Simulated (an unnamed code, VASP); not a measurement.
## BaO: VASP beside the unnamed code

```
CELL_PARAMETERS angstrom
3.74645 0.00000 0.00000
-1.87322 3.24452 0.00000
0.00000 0.00000 6.53816
ATOMIC_POSITIONS crystal
Ba 0.33333 0.66667 0.25000
Ba 0.66667 0.33333 0.75000
O 0.00000 0.00000 0.50000
O 0.00000 0.00000 0.00000
```

The cell comes from a database or a generator and needn't be the stable form of this composition.

Alike in both runs: functional PBEsol; k mesh 9 × 9 × 4; occupations gaussian, width 0.02 eV; no spin polarisation.

The unnamed code relaxed the structure, and its values are those at the end. VASP's run is a single point on that final structure, the one shown.

```csv
,VASP,unnamed code
version,VASP 6.6.1,unnamed code
potentials or method,"VASP PAW PBE potentials, release 64 (Ba_sv, O)","scalar-relativistic, plane waves, PAW"
plane-wave cutoff (eV),520,420
valence electrons in the cell,32,32
```

VASP gave:

| Item | Value |
| --- | --- |
| gap on the k mesh at the Fermi level (eV) | 2.35 |
| least direct gap on the mesh (eV) | 2.39 |
| pressure (GPa) | 2.1 |

Problem. Which values does the unnamed code return?

Solution. gap on the k mesh at the Fermi level (eV): 2.48; least direct gap on the mesh (eV): 2.51; pressure (GPa): 0.0.

Caveats: the PAW data sets were made with another functional, which shifts forces and pressure a little (VASP); spin-orbit coupling is left out, which moves the levels of the heavy elements; an odd mesh through Γ misses points on the zone boundary, where band edges often lie. As with any semilocal functional, this PBEsol gap is likely too small.

Time and hardware:

- unnamed code: 18 s of wall time on 2 threads (processor not recorded), started by `dft run input.yaml --threads 2 --pin off --max-ram 5120MiB --backend cpu --events-out ev --progress --plain --runs-dir out`.

Each run was timed once on a host shared with other jobs, which can slow it. The unnamed code's time covers its whole relaxation, of 9 steps. The unnamed code was a development build. These times show the scale of the cost.
